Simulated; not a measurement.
# ZrSeS (P3m1): further runs

One crystal, ZrSeS, is run at these levels: PBE; tasks: single point, equation of state.

Program: an electronic-structure code. These are calculated values, not measurements. Logs are shortened: lines on timing, memory, paths and dates and some standing lists are left out, and cuts for length are marked.

## 1. Starting point

Symmetry: P3m1, No. 156, trigonal system. Conventional cell: a = 3.750 Å, b = 3.750 Å, c = 6.235 Å, α = 90.00°, β = 90.00°, γ = 120.00°. Zr (site symmetry 3m) is surrounded by 3 S at 2.57 Å and 3 Se at 2.70 Å. Se (site symmetry 3m) is surrounded by 3 Zr at 2.70 Å. Around S (site symmetry 3m) lie 3 Zr at 2.57 Å.

The cell comes from a database or a generator and needn't be the stable form of this composition.

## 2. Single point, PBE, 23.79 Å³/atom (volume scaled by 0.94)

The input, input.yaml:

```yaml
crystal:
  lattice:
    - [3.673471255, 0.0, 0.0]
    - [-1.8367356275, 3.1813194269, 0.0]
    - [0.0, 0.0, 6.1075439383]
  atoms:
    - { symbol: Zr, position: [0.0, 0.0, 0.01250955] }
    - { symbol: Se, position: [0.6666666667, 0.3333333333, 0.75337843] }
    - { symbol: S, position: [0.3333333333, 0.6666666667, 0.23411203] }
hamiltonian:
  xc: pbe
  pseudopotentials: { kind: paw }
kpoints:
  mp_grid: { grid: [8, 8, 5] }
scf:
  occupations: { method: fermi_dirac, width: 0.05 }
output:
  forces: true
  stress: true
  eigenvalues: true
  write_density: true
  write_potential: true
  elf: true
  volumetric_format: npy
```

Potentials or basis: built-in PAW.

Run with:

```console
$ dft run input.yaml --threads 2 --pin off --max-ram 5632MiB --backend cpu --events-out ev --progress --plain --runs-dir out
```

Log:

```text
Warning: RAYON_NUM_THREADS=2 ignored (pool sized by the plan → 2); use --threads N
Engine: dft, x86_64-unknown-linux-gnu
Pseudopotentials: kind: paw
Pseudopotential: Zr, paw, valence charge 12, recommended cutoff 420 eV (normal), Zr.paw
Pseudopotential: Se, paw, valence charge 16, recommended cutoff 420 eV (normal), Se.paw
Pseudopotential: S, paw, valence charge 6, recommended cutoff 420 eV (normal), S.paw
Functional definition: PBE
  parameter kappa = 0.804
  parameter beta = 0.06672455060314922
  exchange = pbe_x(kappa = kappa, mu = beta*pi^2/3)
  correlation = pbe_c(beta = beta)
Crystal: 3 atoms, lattice volume = 71.376 Å³
Basis set: ecut = 420 eV, 1377 PW (Γ), exchange–correlation on 50×50×90 points (8 copies of the dense FFT grid, shifted against one another)
Bands: 21, of which v1, the nominal top of the filled ones, is band 17 counted from 1 (16 counted from 0)
Symmetry: 6 space group operations
Space group: P3m1 (ITA 156), of the structure as read, at distance tolerance 4.1e-5 Å
k-points: 40 of 320 (time reversal used)
Non-local potential: Zr, projectors of the file, l = 0: 3, l = 1: 2, l = 2: 2, l = 3: 2
Non-local potential: Se, projectors of the file, l = 0: 2, l = 1: 2, l = 2: 3, l = 3: 1
Non-local potential: S, projectors of the file, l = 0: 2, l = 1: 2, l = 2: 2
PAW form: soft (Blöchl's): semilocal exchange-correlation on the pseudo side does not see the compensation charge
PAW one-centre angular grid: Zr, 590 points (default); XC on 64 Gauss nodes
PAW one-centre angular grid: Se, 590 points (default); XC on 64 Gauss nodes
PAW one-centre angular grid: S, 110 points (default); XC on 64 Gauss nodes
Initial density: superposition of atomic densities (neutral atoms: chi_scale 0, normalization atom), corrected by the library's trained network
Initial wavefunctions: pseudopotential atomic-orbital guess
Functional: x = pbe(κ = 0.804, μ = 0.2195149727645171), c = pbe(β = 0.06672455060314922)
SCF iter   1: F=—  HF=-10559.261882 eV  |F-HF|=—  |Δ(HF+E_count)|=         —  Δρ=1.55e-3  dr2=3.36e-3  ethr=1.77e-3  ⟨swp⟩=5.4  Hψ=3963  notcnv=0
preconditioner: auto → Resta (q_TF=auto, 2.411 Å⁻¹)  ε∞=6.0  [insulator: Δε(μ)=0.640 eV  Ē_g=7.850 eV  σ=0.050 eV  W_gap=1.00  n_scr=22 (ndim 8)  ℏωp=17.6 eV  f_vac=0.052  D(μ)=0.00/eV (n_scr^D=0)  ε∞_Penn≈6.0]
SCF iter   2: F=—  HF=-10559.260900 eV  |F-HF|=—  |Δ(HF+E_count)|=   9.82e-4  Δρ=7.76e-4  dr2=5.85e-4  ethr=9.89e-6  ⟨swp⟩=1.5  Hψ=1297  notcnv=0
SCF iter   3: F=—  HF=-10559.261030 eV  |F-HF|=—  |Δ(HF+E_count)|=   1.30e-4  Δρ=2.29e-4  dr2=4.50e-5  ethr=1.72e-6  ⟨swp⟩=2.0  Hψ=1080  notcnv=0
SCF iter   4: F=—  HF=-10559.261023 eV  |F-HF|=—  |Δ(HF+E_count)|=   7.19e-6  Δρ=8.33e-5  dr2=7.10e-6  ethr=1.32e-7  ⟨swp⟩=2.0  Hψ=1473  notcnv=0
SCF iter   5: F=—  HF=-10559.261023 eV  |F-HF|=—  |Δ(HF+E_count)|=   8.34e-7  Δρ=2.93e-5  dr2=9.20e-7  ethr=2.09e-8  ⟨swp⟩=2.0  Hψ=1480  notcnv=0
SCF iter   6: F=—  HF=-10559.261024 eV  |F-HF|=—  |Δ(HF+E_count)|=   3.61e-7  Δρ=1.07e-5  dr2=1.12e-7  ethr=2.70e-9  ⟨swp⟩=2.2  Hψ=1227  notcnv=0
SCF iter   7: F=-10559.261024 eV  HF=-10559.261024 eV  |F-HF|=7.50e-9  |Δ(HF+E_count)|=   1.11e-7  Δρ=2.66e-6  dr2=6.78e-9  ethr=2.94e-10  ⟨swp⟩=8.1  Hψ=4993  notcnv=0
SCF 1 converged in 7 iterations: F = -10559.261024 eV  dr2 = 6.78e-9
SCF converged after 7 iterations
Free energy (F): -10559.261024 eV
Harris-Foulkes:  -10559.261024 eV  (|F-HF|=7.50e-9)
Internal energy: -10559.260966 eV  (E = F + TS)
E sigma→0 (E₀):  -10559.260995 eV
Entropy (-TS):   -0.000058 eV (-0.019 meV/atom)
Fermi energy:    8.528687 eV
--- Per-component energies (eV) ---
  E_band       = -527.902088
  E_kinetic    = 562.179633
  E_local      = -3935.606486  (includes V_loc(G=0)·N_el)
  E_nonlocal   = -489.790195
  E_hartree    = 1789.729245
  E_xc         = -365.381107
  E_vxc        = -379.607352  (∫ρ·V_xc dr)
  E_paw        = -5464.509613  (= ΣΔE_a)
  E_vpaw       = 135.464462  (= ΣTr[D̂ρ^β])
  E_aug_tail   = -0.000562  (compensation charges beyond the density's cutoff)
  E_ewald      = -2655.881881
  E_smearing   = -0.000058  (= −TS)
  E_closure    = 0.000000  (closes the sum)
  Σ components = -10559.261024   (vs F -10559.261024, Δ=0.00e0)
--- Forces (eV/Å), atoms counted from 1 ---
  atom   1  Zr     0.00000000     0.00000000     0.13331131
  atom   2  Se     0.00000000    -0.00000000    -0.87971447
  atom   3  S      0.00000000     0.00000000     0.74638294
  max |Σ_I F_I| component: 2.02e-5 eV/Å
--- Stress (GPa, compression-positive) ---
        6.148454       0.000000       0.000000
        0.000000       6.148454      -0.000000
        0.000000      -0.000000       6.455771
  P = ⅓ Tr σ = 6.2509 GPa (62.509 kbar)
--- Band table (eV; the first three rows and the last of 40) ---
  k-point 0: bands = ["-40.8966", "-38.4102", "-38.4102", "-38.4019", "-38.4019", "-38.3973", "-19.0006", "-18.8465", "-18.8465", "-4.9879", "-3.5602", "3.4698", "5.1137", "5.1137", "7.9733", "8.2310", "8.2310", "9.4726", "9.4726", "10.2348", "13.0867"]
  k-point 1: bands = ["-40.8966", "-38.4102", "-38.4102", "-38.4019", "-38.4019", "-38.3973", "-19.0008", "-18.8465", "-18.8465", "-4.9266", "-3.6604", "3.7271", "5.1228", "5.1228", "7.3793", "8.1910", "8.1910", "9.4641", "9.4641", "10.4553", "13.1974"]
  k-point 2: bands = ["-40.8966", "-38.4102", "-38.4102", "-38.4019", "-38.4019", "-38.3973", "-19.0010", "-18.8465", "-18.8465", "-4.8043", "-3.8437", "4.2957", "5.1378", "5.1378", "6.4334", "8.1281", "8.1281", "9.4499", "9.4499", "10.6423", "13.3866"]
  k-point 39: bands = ["-40.8767", "-38.4098", "-38.4081", "-38.4019", "-38.4015", "-38.3967", "-19.0686", "-18.9923", "-18.9292", "-3.7938", "-3.5386", "4.0457", "4.4439", "5.0947", "5.8329", "6.0656", "6.4795", "9.9834", "10.8482", "11.0732", "13.0280"]
```

Wall time 4 s (2 threads of Intel Xeon Platinum 8375C at 2.90GHz (Ice Lake), shared host); peak memory 0.47 GiB.

Results:

```yaml
Free_energy: -10559.2610 eV
Pressure: 6.3 GPa
Largest_force: 0.880 eV/Å
Band_gap_on_the_k_mesh: 0.63 eV, indirect (least direct gap 1.24 eV)
```

Caveat: odd divisions of the mesh miss points on the zone boundary, where band edges often lie, so the gap on the mesh can be too wide; this functional lacks dispersion, which binds the layers, so the pressure and a relaxed spacing across them are unreliable.

## 3. Single point, PBE, 24.30 Å³/atom (volume scaled by 0.96)

Changes to input.yaml since step 2:

```diff
@@ -2,5 +2,5 @@
   lattice:
-    - [3.673471255, 0.0, 0.0]
-    - [-1.8367356275, 3.1813194269, 0.0]
-    - [0.0, 0.0, 6.1075439383]
+    - [3.6993416233, 0.0, 0.0]
+    - [-1.8496708116, 3.203723823, 0.0]
+    - [0.0, 0.0, 6.1505562282]
   atoms:
@@ -20,5 +20 @@
   eigenvalues: true
-  write_density: true
-  write_potential: true
-  elf: true
-  volumetric_format: npy
```

Potentials or basis: built-in PAW.

Run with:

```console
$ dft run input.yaml --threads 2 --pin off --max-ram 5632MiB --backend cpu --events-out ev --progress --plain --runs-dir out
```

Run time: 2.7 s. Hardware: 2 threads of Intel Xeon Platinum 8375C at 2.90GHz (Ice Lake), shared host; peak memory 0.47 GiB.

Results (log left out):

| Property | Result |
| --- | --- |
| Free energy | -10559.3101 eV |
| Pressure | 4.1 GPa |
| Largest force | 0.611 eV/Å |
| Band gap on the k mesh | 0.66 eV, indirect (least direct gap 1.25 eV) |

Caveat: odd divisions of the mesh miss points on the zone boundary, where band edges often lie, so the gap on the mesh can be too wide; this functional lacks dispersion, which binds the layers, so the pressure and a relaxed spacing across them are unreliable.

## 4. Single point, PBE, 24.80 Å³/atom (volume scaled by 0.98)

Changes to input.yaml since step 3:

```diff
@@ -2,5 +2,5 @@
   lattice:
-    - [3.6993416233, 0.0, 0.0]
-    - [-1.8496708116, 3.203723823, 0.0]
-    - [0.0, 0.0, 6.1505562282]
+    - [3.7248551304, 0.0, 0.0]
+    - [-1.8624275651, 3.2258191683, 0.0]
+    - [0.0, 0.0, 6.1929751978]
   atoms:
@@ -20 +20,5 @@
   eigenvalues: true
+  write_density: true
+  write_potential: true
+  elf: true
+  volumetric_format: npy
```

Run with:

```console
$ dft run input.yaml --threads 2 --pin off --max-ram 5632MiB --backend cpu --events-out ev --progress --plain --runs-dir out
```

It took 4.1 s on 2 threads of Intel Xeon Platinum 8375C at 2.90GHz (Ice Lake), shared host; peak memory 0.47 GiB.

The run converged. Its results:

```yaml
Free_energy: -10559.3401 eV
Pressure: 2.2 GPa
Largest_force: 0.362 eV/Å
Band_gap_on_the_k_mesh: 0.68 eV, indirect (least direct gap 1.26 eV)
```

Caveat: odd divisions of the mesh miss points on the zone boundary, where band edges often lie, so the gap on the mesh can be too wide; this functional lacks dispersion, which binds the layers, so the pressure and a relaxed spacing across them are unreliable.

## 5. Single point, PBE, 25.31 Å³/atom

Changes to input.yaml since step 4:

```diff
@@ -2,5 +2,5 @@
   lattice:
-    - [3.7248551304, 0.0, 0.0]
-    - [-1.8624275651, 3.2258191683, 0.0]
-    - [0.0, 0.0, 6.1929751978]
+    - [3.7500238339, 0.0, 0.0]
+    - [-1.8750119169, 3.2476159049, 0.0]
+    - [0.0, 0.0, 6.2348208942]
   atoms:
@@ -20,5 +20 @@
   eigenvalues: true
-  write_density: true
-  write_potential: true
-  elf: true
-  volumetric_format: npy
```

Run with:

```console
$ dft run input.yaml --threads 2 --pin off --max-ram 5632MiB --backend cpu --events-out ev --progress --plain --runs-dir out
```

Wall time 3.6 s (2 threads of Intel Xeon Platinum 8375C at 2.90GHz (Ice Lake), shared host); peak memory 0.46 GiB.

It converged, with:

| Quantity | Value |
| --- | --- |
| Free energy | -10559.3530 eV |
| Pressure | 0.5 GPa |
| Largest force | 0.130 eV/Å |
| Band gap on the k mesh | 0.71 eV, indirect (least direct gap 1.27 eV) |

Caveat: odd divisions of the mesh miss points on the zone boundary, where band edges often lie, so the gap on the mesh can be too wide; this functional lacks dispersion, which binds the layers, so the pressure and a relaxed spacing across them are unreliable.

## 6. Single point, PBE, 25.82 Å³/atom (volume scaled by 1.02)

Changes to input.yaml since step 5:

```diff
@@ -2,5 +2,5 @@
   lattice:
-    - [3.7500238339, 0.0, 0.0]
-    - [-1.8750119169, 3.2476159049, 0.0]
-    - [0.0, 0.0, 6.2348208942]
+    - [3.7748591526, 0.0, 0.0]
+    - [-1.8874295762, 3.2691239218, 0.0]
+    - [0.0, 0.0, 6.2761123021]
   atoms:
@@ -20 +20,5 @@
   eigenvalues: true
+  write_density: true
+  write_potential: true
+  elf: true
+  volumetric_format: npy
```

Potentials or basis: built-in PAW.

Run with:

```console
$ dft run input.yaml --threads 2 --pin off --max-ram 5632MiB --backend cpu --events-out ev --progress --plain --runs-dir out
```

Run time: 4.1 s. Hardware: 2 threads of Intel Xeon Platinum 8375C at 2.90GHz (Ice Lake), shared host; peak memory 0.48 GiB.

It converged, with:

| Item | Value |
| --- | --- |
| Free energy | -10559.3503 eV |
| Pressure | -1.1 GPa |
| Largest force | 0.185 eV/Å |
| Band gap on the k mesh | 0.73 eV, indirect (least direct gap 1.27 eV) |

Caveat: odd divisions of the mesh miss points on the zone boundary, where band edges often lie, so the gap on the mesh can be too wide; this functional lacks dispersion, which binds the layers, so the pressure and a relaxed spacing across them are unreliable.

## 7. Single point, PBE, 26.32 Å³/atom (volume scaled by 1.04)

Changes to input.yaml since step 6:

```diff
@@ -2,5 +2,5 @@
   lattice:
-    - [3.7748591526, 0.0, 0.0]
-    - [-1.8874295762, 3.2691239218, 0.0]
-    - [0.0, 0.0, 6.2761123021]
+    - [3.7993719119, 0.0, 0.0]
+    - [-1.8996859559, 3.290352594, 0.0]
+    - [0.0, 0.0, 6.3168674201]
   atoms:
@@ -20,5 +20 @@
   eigenvalues: true
-  write_density: true
-  write_potential: true
-  elf: true
-  volumetric_format: npy
```

Run with:

```console
$ dft run input.yaml --threads 2 --pin off --max-ram 5632MiB --backend cpu --events-out ev --progress --plain --runs-dir out
```

Wall time 3.4 s (2 threads of Intel Xeon Platinum 8375C at 2.90GHz (Ice Lake), shared host); peak memory 0.48 GiB.

Results (log left out):

```yaml
Free_energy: -10559.3335 eV
Pressure: -2.5 GPa
Largest_force: 0.379 eV/Å
Band_gap_on_the_k_mesh: 0.75 eV, indirect (least direct gap 1.27 eV)
```

Caveat: odd divisions of the mesh miss points on the zone boundary, where band edges often lie, so the gap on the mesh can be too wide; this functional lacks dispersion, which binds the layers, so the pressure and a relaxed spacing across them are unreliable.

## 8. Single point, PBE, 26.83 Å³/atom (volume scaled by 1.06)

Changes to input.yaml since step 7:

```diff
@@ -2,5 +2,5 @@
   lattice:
-    - [3.7993719119, 0.0, 0.0]
-    - [-1.8996859559, 3.290352594, 0.0]
-    - [0.0, 0.0, 6.3168674201]
+    - [3.8235723854, 0.0, 0.0]
+    - [-1.9117861927, 3.3113108189, 0.0]
+    - [0.0, 0.0, 6.3571033292]
   atoms:
```

Run with:

```console
$ dft run input.yaml --threads 2 --pin off --max-ram 5632MiB --backend cpu --events-out ev --progress --plain --runs-dir out
```

Run time: 3.1 s. Hardware: 2 threads of Intel Xeon Platinum 8375C at 2.90GHz (Ice Lake), shared host; peak memory 0.47 GiB.

Results (log left out):

```
Free energy            : -10559.3041 eV
Pressure               : -3.7 GPa
Largest force          : 0.559 eV/Å
Band gap on the k mesh : 0.77 eV, indirect (least direct gap 1.28 eV)
```

Caveat: odd divisions of the mesh miss points on the zone boundary, where band edges often lie, so the gap on the mesh can be too wide; this functional lacks dispersion, which binds the layers, so the pressure and a relaxed spacing across them are unreliable.

## 9. Equation of state, PBE

Potentials or basis: built-in PAW.

This step only gathers the single runs of the series.

Results:

```
Equilibrium volume                        : 25.47 Å³/atom
Bulk modulus at fixed shape and positions : 80 GPa
Pressure derivative of the bulk modulus   : 4.1
```

Energy against volume, from the lowest point:
| volume (Å³/atom) | energy (meV/atom) |
| --- | --- |
| 23.792 | 30.65 |
| 24.298 | 14.29 |
| 24.804 | 4.28 |
| 25.311 | 0.00 |
| 25.817 | 0.90 |
| 26.323 | 6.48 |
| 26.829 | 16.29 |

Caveat: the cell was scaled at fixed shape and fractional positions, which overstates the stiffness of a crystal with free parameters, most of all of layers and chains; this functional lacks dispersion, which binds the layers, so the pressure and a relaxed spacing across them are unreliable.
